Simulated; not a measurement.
A plane-wave DFT run (scalar-relativistic PAW potentials unless the input names others): input and command.

```yaml
crystal:
  lattice:
    - [0.0, 4.7042064148, 4.7042064148]
    - [4.7042064148, 0.0, 4.7042064148]
    - [4.7042064148, 4.7042064148, 0.0]
  atoms:
    - { symbol: Cs, position: [0.5, 0.5, 0.5] }
    - { symbol: Cs, position: [0.75, 0.75, 0.75] }
    - { symbol: Bi, position: [0.625, 0.125, 0.125] }
    - { symbol: Bi, position: [0.125, 0.125, 0.125] }
    - { symbol: Bi, position: [0.125, 0.125, 0.625] }
    - { symbol: Bi, position: [0.125, 0.625, 0.125] }
basis:
  ecutwfc: 420
kpoints:
  mp_grid: { grid: [6, 5, 7] }
hamiltonian:
  xc: pbe
scf:
  occupations: { method: gaussian, width: 0.1 }
  max_iter: 80
output:
  forces: true
  eigenvalues: true
  stress: true
```

```bash
dft run input.yaml --threads 1 --pin off --max-ram 2560MiB --backend cpu --events-out ev --progress --plain --runs-dir out
```

Abridged log:
```
Basis set: ecut = 420 eV, 4015 PW (Γ), exchange–correlation on 90×90×90 points (8 copies of the dense FFT grid, shifted against one another)
Bands: 47, of which v1, the nominal top of the filled ones, is band 39 counted from 1 (38 counted from 0)
Symmetry: 2 space group operations
k-points: 106 of 210
SCF iter   1: F=—  HF=-60929.175037 eV  |F-HF|=—  |Δ(HF+E_count)|=         —  Δρ=2.18e-3  dr2=3.52e-2  ethr=1.77e-3  ⟨swp⟩=9.2  Hψ=22833  notcnv=0  defer=3
SCF iter   2: F=—  HF=-60929.169397 eV  |F-HF|=—  |Δ(HF+E_count)|=   5.64e-3  Δρ=1.28e-3  dr2=1.13e-2  ethr=4.51e-5  ⟨swp⟩=2.1  Hψ=7736  notcnv=0  defer=15
SCF iter   3: F=—  HF=-60929.167155 eV  |F-HF|=—  |Δ(HF+E_count)|=   2.24e-3  Δρ=3.99e-4  dr2=5.46e-4  ethr=1.45e-5  ⟨swp⟩=2.0  Hψ=5639  notcnv=0  defer=15
SCF iter   4: F=—  HF=-60929.167048 eV  |F-HF|=—  |Δ(HF+E_count)|=   1.07e-4  Δρ=1.90e-4  dr2=1.45e-4  ethr=7.00e-7  ⟨swp⟩=2.5  Hψ=8593  notcnv=0  defer=15
SCF iter   5: F=—  HF=-60929.167031 eV  |F-HF|=—  |Δ(HF+E_count)|=   1.68e-5  Δρ=5.07e-5  dr2=1.26e-5  ethr=1.86e-7  ⟨swp⟩=2.3  Hψ=7415  notcnv=0  defer=15
SCF iter   6: F=—  HF=-60929.166924 eV  |F-HF|=—  |Δ(HF+E_count)|=   1.08e-4  Δρ=1.59e-5  dr2=1.55e-6  ethr=1.62e-8  ⟨swp⟩=2.1  Hψ=6994  notcnv=0  defer=15
SCF iter   7: F=—  HF=-60929.166924 eV  |F-HF|=—  |Δ(HF+E_count)|=   1.65e-8  Δρ=6.40e-6  dr2=1.28e-7  ethr=1.99e-9  ⟨swp⟩=2.0  Hψ=6328  notcnv=0  defer=15
SCF iter   8: F=-60929.166924 eV  HF=-60929.166924 eV  |F-HF|=2.26e-9  |Δ(HF+E_count)|=   8.89e-9  Δρ=1.32e-6  dr2=5.42e-9  ethr=1.28e-10  ⟨swp⟩=11.2  Hψ=24756  notcnv=0
SCF 1 converged in 8 iterations: F = -60929.166924 eV  dr2 = 5.42e-9
SCF converged after 8 iterations
Free energy (F): -60929.166924 eV
Harris-Foulkes:  -60929.166924 eV  (|F-HF|=2.26e-9)
Internal energy: -60929.149532 eV  (E = F + TS)
E sigma→0 (E₀):  -60929.158228 eV
Entropy (-TS):   -0.017392 eV (-2.899 meV/atom)
Fermi energy:    10.126106 eV
--- Forces (eV/Å), atoms counted from 1 ---
  atom   1  Cs     0.00249435     0.01387911    -0.01255859
  atom   2  Cs    -0.00249435    -0.01387911     0.01255859
  atom   3  Bi     0.00000000     0.00000000     0.00000000
  atom   4  Bi     0.00000000     0.00000000     0.00000000
  atom   5  Bi     0.00000000     0.00000000     0.00000000
  atom   6  Bi     0.00000000     0.00000000     0.00000000
--- Stress (GPa, compression-positive) ---
        5.050174       0.386951      -0.338825
        0.386951       5.111219      -0.089430
       -0.338825      -0.089430       4.530308
  P = ⅓ Tr σ = 4.8972 GPa (48.972 kbar)
```

Q: Find the fault.

A: The fault is a mesh that breaks the symmetry (kpoints.mp_grid.grid: [6, 6, 6] → [6, 5, 7], the first being the value of the sound run). Setting it back cures it. The log, from which this was withheld above, says: «Warning: crystal.symmetry: narrowed to the stabiliser of the k-point mesh — unitary ops 48 → 2; excluded 46 operations that carry a point of the 6×5×7 mesh (shift [0, 0, 0]) off the mesh (the run samples exactly the mesh kpoints.mp_grid names, as under crystal.symmetry.detect: false, and its converged state has the mesh's symmetry, not the crystal's; ε∞ …» The run converged all the same, with an energy at zero smearing 39.65 meV/atom above the reference's, pressure 4.90 GPa, largest force 0.019 eV/Å, no gap on the mesh, so convergence alone doesn't show that an input is right. A reference run from the same start on usual settings converged with pressure 4.75 GPa, largest force 0.000 eV/Å, no gap on the mesh.

The run took 43 s on 1 thread of AMD EPYC 7B13 (Zen 3), on a shared host, peak memory 0.96 GiB.